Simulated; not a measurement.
The system is YRh.

```
CELL_PARAMETERS angstrom
3.40700 0.00000 0.00000
0.00000 3.40700 0.00000
0.00000 0.00000 3.40700
ATOMIC_POSITIONS crystal
Rh 0.00000 0.00000 0.00000
Y 0.50000 0.50000 0.50000
```

```yaml
Program: an electronic-structure code
Task: relaxation of cell and atoms
Functional: LDA
Potentials_or_basis: all-electron LAPW, scalar-relativistic
Basis_error_allowed: 0.001 eV/atom
k_mesh: 8 × 8 × 8
Occupations: fermi-dirac, width 0.05 eV
Spin: no spin polarisation
```

At the start: volume 19.77 Å³/atom.

Where does the relaxation end?

Over 5 steps the energy falls by 17.3 meV/atom and the volume is 18.84 Å³/atom (-4.7 %); space group Pm-3m (No. 221, to 0.05 Å).

The path:
| step | energy change (eV) | largest force (eV/Å) | volume (Å³) |
| --- | --- | --- | --- |
| 1 | 0.0000 | 0.0000 | 39.55 |
| 2 | -0.0340 | 0.0000 | 37.92 |
| 3 | -0.0346 | 0.0000 | 37.67 |
| 4 | -0.0346 | 0.0000 | 37.69 |
| 5 | -0.0346 | 0.0000 | 37.69 |

Final structure:
```
Rh Y
1.0
     3.35270    0.00000    0.00000
     0.00000    3.35270    0.00000
     0.00000    0.00000    3.35270
Rh Y
1 1
Direct
  0.00000 0.00000 0.00000
  0.50000 0.50000 0.50000
```

Cost: the LDA cell relaxation behind this (2 atoms in its input) took 49 s of wall time on one thread of Arm Neoverse V1, with a peak memory of 0.32 GiB. The command was `dft run input.yaml --threads 1 --pin off --max-ram 3072MiB --backend cpu --events-out ev --progress --plain --runs-dir out`. The host was shared with other jobs. The program was a development build.
